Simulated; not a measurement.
# TaN: the change of energy above lowest point with volume scale

Results calculated with an electronic-structure code, not measured. Free energy against uniform scaling of the volume at fixed shape and fractions; periodic cell, basis, potentials, k mesh and filling as listed.

The cell before it is scaled or strained (space group P-62m, No. 189):
```
TaN
1.0
      5.1960     0.0000     0.0000
     -2.5980     4.4999     0.0000
      0.0000     0.0000     2.9110
Ta N
3 3
Direct
  0.33333 0.66667 0.50000
  0.66667 0.33333 0.50000
  0.00000 0.00000 0.00000
  0.39285 0.00000 0.00000
  0.60715 0.60715 0.00000
  0.00000 0.39285 0.00000
```

Settings of every row: functional PBE; dispersion D4; potentials PAW; wave cutoff 550 eV; density cutoff 2200 eV; k mesh 5x5x8; k shift 0x0x0; occupations fermi dirac; smearing width 0.1 eV; spin none.

Limits: coarse k mesh, up to 40 meV an atom off; no spin-orbit coupling, which can matter with elements this heavy.

```
row  volume scale  V (Å³/atom)  energy above lowest point (meV/atom)
  1          0.88        9.983                                 208.1
  2          0.92       10.436                                  86.3
  3          0.96        10.89                                     ?
  4             1       11.344                                     0
  5          1.04       11.798                                  16.3
  6          1.08       12.251                                  62.2
  7          1.12       12.705                                 132.2
```

Question: what energy above lowest point should row 3 give?

Worked fit of energy above lowest point. Take u = (V_r/V)^(2/3) − 1 with V_r = 11.571 Å³ an atom, which is twice the finite (Eulerian) strain; such expansions in the strain, on which the Birch-Murnaghan equation of state is built, carry the rest volume and the bulk modulus. The shown rows have u = 0.10342, 0.07125, 0.0133, -0.01287, -0.03735, -0.06043. Least squares give energy above lowest point = 4.05 − 633.42 × u + 24832.3 × u² + 3588 × u³ meV/atom; a parabola predicts inner rows, each left out in turn, worse (root mean square 0.62 against 0.069 meV/atom). All shown rows lie on it to the printed digit. Its lowest point lies at u = 0.0127, or V = 11.35 Å³ an atom, and the curvature there gives the bulk modulus at fixed shape and fractions, B = (4/9)(1 + u)² E″(u)/V = 321 GPa. Letting shape and atoms relax would as a rule lower it, by much in layered, chain or molecular crystals. The withheld row has u = 0.04127, so the fit gives 4.05 − 633.42 × (0.04127) + 24832.3 × (0.04127)² + 3588 × (0.04127)³ = 20.5 meV/atom.

The calculation gave 20.5 meV/atom. The fit meets it to the printed digit.

Timing: 7 timed runs behind this (inputs of 6 atoms) took 7.1 to 7.9 s of wall time each (median 7.4 s), on one thread of Arm Neoverse V2. The hosts were shared with other jobs. The program was a development build.
